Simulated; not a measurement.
Method: DFT PBE, scalar-relativistic, plane waves, PAW.

Plane waves to 420 eV, a k mesh through Γ of 12×12×8 on the computed 4-atom cell and Gaussian smearing (0.10 eV); no spin polarisation.

```
Zr S
1.0
     3.53495    0.00000    0.00000
     0.00000    3.53495    0.00000
     0.00000    0.00000    6.85115
Zr S
2 2
Direct
  0.00000 0.50000 0.19005
  0.50000 0.00000 0.80995
  0.00000 0.50000 0.71241
  0.50000 0.00000 0.28759
```

**Question.** Is this geometry at equilibrium? Which atom feels the largest force?

**Answer.** It isn't. Atom 1 (Zr) feels (0.00, 0.00, -1.29) eV/Å, 1.285 eV/Å in size, and symmetry-related atoms feel the same size.

**Question.** Give all forces and the stress.

**Answer.**
```tsv
atom	Fx	Fy	Fz
Zr1	0.000	0.000	-1.285
Zr2	0.000	0.000	1.285
S3	0.000	0.000	-0.440
S4	0.000	0.000	0.440
```
Stress (GPa, compression positive):
```
-4.31  0.00  0.00
 0.00 -4.31  0.00
 0.00  0.00 -8.74
```

Timing: the PBE single point behind this (4 atoms in its input) took 33 s of wall time on one thread (processor not recorded). The command was `dft run input.yaml --threads 1 --pin off --max-ram 1331MiB --backend cpu --events-out ev --progress --plain --runs-dir out`. The program was a development build.
